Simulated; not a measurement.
Two structures of LuVO4 were relaxed with r2SCAN, without spin polarisation or spin-orbit coupling; one or both may be hypothetical.

- I4_1/amd: it is tetragonal, I4_1/amd (No. 141); a = 7.016 Å, c = 6.214 Å in the conventional setting, 12.75 Å³ an atom. Lu is surrounded by 8 O at 2.25–2.41 Å; V is surrounded by 4 O at 1.71 Å; O is surrounded by 1 V at 1.71 Å and 2 Lu at 2.25–2.41 Å.
- I4_1/a: space group I4_1/a (No. 88), tetragonal; a = 4.969 Å, c = 10.992 Å in the conventional setting, 11.31 Å³ an atom. Around Lu lie 8 O at 2.30–2.34 Å; around V lie 4 O at 1.72 Å; around O lie 1 V at 1.72 Å and 2 Lu at 2.30–2.34 Å.

The second lies 21 meV an atom above the first.

**Which of the two does pressure favour?** The denser one, I4_1/a: its volume is smaller by 12.75 − 11.31 = 1.44 Å³ an atom (11.3 %), so its enthalpy H = E + PV rises more slowly.

**Estimate the pressure at which their enthalpies meet, taking both as rigid.** P ≈ ΔE/ΔV = 21 meV/1.44 Å³ = 14.6 meV/Å³, and 1 meV/Å³ is 0.16022 GPa: P ≈ 2.3 GPa. It is an estimate: the open phase usually compresses more, which shrinks ΔV and raises the pressure, and barriers, vibrations and other phases are left out.

**What does the energy difference amount to in temperature?** ΔE/k_B = 21/0.08617 = 244 K, or 0.8 times k_B T at 300 K (a scale, not a transition temperature); as a molar quantity, 2.0 kJ per mole of atoms.

Run times: 9 timed runs behind this (inputs of 12 atoms) needed 13 to 90 s of wall time each (median 51 s), on 4 threads of Arm Neoverse V1 or Arm Neoverse V2. For example: r2SCAN single point (2 runs), 14 to 39 s each; r2SCAN relaxation (2 runs), 54 to 87 s each. This isn't a like-for-like benchmark. The hosts were shared, and the program was a development build.
